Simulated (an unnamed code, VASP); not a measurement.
# GaAs: VASP beside the unnamed code

```
As Ga
1.0
     2.65711    0.00000    0.00000
     0.00000    5.23411    0.00000
     0.00000    0.00000    2.80316
As Ga
1 1
Direct
  0.00000 0.00000 0.00061
  0.00000 0.50000 0.64939
```

Change from the starting cell: volume scaled by 0.98.

Alike in both runs: task single point; functional PBE; k mesh 10 × 5 × 9; occupations fermi-dirac, width 0.05 eV; no spin polarisation.

```csv
,VASP,unnamed code
version,VASP 6.6.1,unnamed code
potentials or method,"VASP PAW PBE potentials, release 64 (As, Ga_d)",unnamed-code PAW
plane-wave cutoff (eV),520,420
valence electrons in the cell,18,28
```

VASP gave:

| Quantity | Value |
| --- | --- |
| gap on the k mesh at the Fermi level (eV) | none |
| pressure (GPa) | 1.4 |
| largest component of the traceless stress (GPa) | 1.38 |
| rms of the force components (eV/Å) | 0.030 |

**Question.** What did the unnamed code give for the same quantities?

**Answer.** gap on the k mesh at the Fermi level (eV): none; pressure (GPa): 1.3; largest component of the traceless stress (GPa): 1.42; rms of the force components (eV/Å): 0.031.

Atom by atom the forces differ by 0.001 eV/Å (rms over components). A gap of «none» marks a metal or a gap that the smearing closes. The two sets of potentials don't hold the same shells in valence.

How long it took:

|  | VASP | unnamed code |
| --- | --- | --- |
| wall time | not given | 3.8 s |
| run on | 1 core | 2 threads |
| processor | Intel Xeon 6975P-C (Granite Rapids) | Arm Neoverse V2 |
| launch command | `mpirun -np 1 vasp_std > vasp.out` | `dft run input.yaml --threads 2 --pin off --max-ram 5120MiB --backend cpu --events-out ev --progress --plain --runs-dir out` |

Each time is that of a single run on a shared host, so it is rough. A time includes anything else that the run computed. The unnamed code was a development build. These times show the scale of the cost.
